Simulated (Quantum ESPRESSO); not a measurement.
Crystal: HfPt.

```
Pt Hf
1.0
     3.23000    0.00000    0.00000
     0.00000    3.23000    0.00000
     0.00000    0.00000    3.23000
Pt Hf
1 1
Direct
  0.50000 0.50000 0.50000
  0.00000 0.00000 0.00000
```

| Property | Result |
| --- | --- |
| Program | Quantum ESPRESSO 7.5 |
| Task | single point |
| Functional | PBE |
| Potentials or basis | SSSP 1.3 efficiency PBE |
| Cutoff | 816 eV |
| Density cutoff | 5987 eV |
| k mesh | 8 × 8 × 8 |
| Occupations | fermi-dirac, width 0.05 eV |
| Spin | no spin polarisation |

On this cell: pressure 20.9 GPa; largest force zero by symmetry; band gap on the k mesh none (metal or under the smearing width).

The same run follows on a disturbed copy (atoms moved at random, drawn with an rms of 0.05 Å):

```xyz
2
Lattice="3.2300 0.0000 0.0000 0.0000 3.2300 0.0000 0.0000 0.0000 3.2300" Properties=species:S:1:pos:R:3 pbc="T T T"
Pt    1.6777    1.6301    1.6019
Hf   -0.0470   -0.0018   -0.0106
```

Q: What changes?

A: The energy (extrapolated to zero smearing) moves by +20.1 meV/atom; pressure 21.8 GPa; largest force 0.726 eV/Å; band gap on the k mesh none (metal or under the smearing width).

Forces on the atoms (eV/Å):
```
Pt  -0.717 -0.111  0.016
Hf   0.717  0.111 -0.016
```

Stress tensor (GPa, compression positive):
```
21.35  0.15 -0.02
 0.15 22.03  0.00
-0.02  0.00 22.05
```

Caveats: so large a pressure means that the cell lies far from this level's equilibrium, or that cutoff or potentials fall short (some runs).

Time and hardware: of two timed runs behind this (PBE single point; inputs of 2 atoms), the shorter took 16 s of wall time and the longer 98 s, on one thread of Intel Xeon Platinum 8488C (Sapphire Rapids). Launch command: `OMP_NUM_THREADS=1 pw.x -in pw.in > pw.out`. The hosts were shared, so the times are rough.
